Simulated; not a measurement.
The calculation used an electronic-structure code, DFT PBE, scalar-relativistic, plane waves, PAW. Settings: cutoff 420 eV, Γ-centred meshes spaced at most about 0.3 Å⁻¹, and about 0.25 Å⁻¹ or finer for metals (2π included), Gaussian smearing. No spin polarisation.

These are static total energies at zero pressure.

Two forms of SnO were relaxed alike.

A.

```yaml
crystal:
  lattice:
    - [3.36038, 0.00000, 0.00000]
    - [-1.68019, 2.91018, 0.00000]
    - [0.00000, 0.00000, 9.21605]
  atoms:
    - { symbol: Sn, position: [0.33333, 0.66667, 0.38013] }
    - { symbol: Sn, position: [0.66667, 0.33333, 0.88013] }
    - { symbol: O, position: [0.33333, 0.66667, 0.99300] }
    - { symbol: O, position: [0.66667, 0.33333, 0.49300] }
```

B.

```yaml
crystal:
  lattice:
    - [5.93620, 0.00000, 0.00000]
    - [0.00000, 3.30298, 0.00000]
    - [0.00000, 0.00000, 3.81503]
  atoms:
    - { symbol: Sn, position: [0.75000, 0.00000, 0.61379] }
    - { symbol: Sn, position: [0.25000, 0.00000, 0.38621] }
    - { symbol: O, position: [0.75000, 0.50000, 0.93589] }
    - { symbol: O, position: [0.25000, 0.50000, 0.06411] }
```

Task: Which is lower in energy, and by how much?

Result: A is lower, by 96 meV/atom. A has space group P6_3mc (No. 186), 22.5 Å³/atom and a gap of 1.49 eV on its mesh; B has space group Pmma (No. 51), 18.7 Å³/atom and no gap. Counting O atoms around Sn (those within 1.25 times the shortest such distance or 1.15 times the sum of covalent radii, 1.27 where that leaves under three), A has Sn 3 and B has Sn 2. Both come from invented guesses. The lowest form computed isn't among them: it has the litharge type, space group P4/nmm (No. 129), 19.0 Å³/atom, is reached from a cell as deposited in COD and lies 0.31 eV/atom below the best shown.

Weakly bound directions are ill-defined at this level, which has no dispersion term (P6_3mc, Pmma), and this can change margins and order among such cells. Kohn–Sham gaps at this level usually fall short of measured ones. The zero gap of Pmma may come from the functional, which often closes small gaps. Cells relaxed within their symmetry can be saddle points. Some candidate types were left out of the draw beforehand, so a known form may be missing.
